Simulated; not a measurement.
Wanted: the native input for a run.

* Task: relaxation of cell and atoms
* Functional: PBEsol
* Dispersion: D3(BJ)
* Potentials or basis: built-in PAW
* Cutoff: 420 eV (not typed: the program's choice for these potentials)
* k mesh: 6 × 9 × 6
* Occupations: fermi-dirac, width 0.05 eV
* Spin: no spin polarisation

Crystal: NbRh.

```
Rh Nb
1.0
     4.51000    0.00000    0.00000
     0.00000    2.81300    0.00000
     0.00000    0.00000    4.80800
Rh Nb
2 2
Direct
  0.75000 0.50000 0.32800
  0.25000 0.50000 0.67200
  0.75000 0.00000 0.81800
  0.25000 0.00000 0.18200
```

These files were run (other wordings do the same):

input.yaml

```yaml
crystal:
  lattice:
    - [4.51, 0.0, 0.0]
    - [0.0, 2.813, 0.0]
    - [0.0, 0.0, 4.808]
  atoms:
    - { symbol: Rh, position: [0.75, 0.5, 0.328] }
    - { symbol: Rh, position: [0.25, 0.5, 0.672] }
    - { symbol: Nb, position: [0.75, 0.0, 0.818] }
    - { symbol: Nb, position: [0.25, 0.0, 0.182] }
hamiltonian:
  xc: pbesol
  pseudopotentials: { kind: paw }
  dispersion: d3bj
kpoints:
  mp_grid: { grid: [6, 9, 6] }
scf:
  occupations: { method: fermi_dirac, width: 0.05 }
output:
  forces: true
  stress: true
  eigenvalues: true
relax:
  f_tol: 0.01
  max_steps: 40
  cell: { stress_tol: 0.05 }
```

Potentials or basis: built-in PAW.

Run with:

```sh
$ dft run input.yaml --threads 2 --pin off --max-ram 5632MiB --backend cpu --events-out ev --progress --plain --runs-dir out
```

It gave:

```json
{"Relaxed volume": "14.93 Å³/atom", "Relaxed cell": "a = 4.480 Å, b = 2.767 Å, c = 4.818 Å, α = 90.00°, β = 90.00°, γ = 90.00°", "Space group after relaxing (to 0.05 Å)": "Pmma (No. 51)", "Energy gained by relaxing": "24.8 meV/atom", "Ionic steps": "6", "Pressure after relaxing": "0.0 GPa", "Band gap on the k mesh": "none (metal or under the smearing width)"}
```

Caveat: the plane-wave basis is chosen anew once the cell has moved, so the energies of steps on either side of that aren't comparable; pairwise dispersion overbinds metals, which lowers pressure and volume; the PAW data sets come from PBE, with cores solved anew for the run's functional, which leaves a small shift of forces and pressure.

It took 45 s on 2 threads of Intel(R) Xeon(R) Platinum 8488C (Sapphire Rapids) (shared host), peak memory 0.53 GiB.
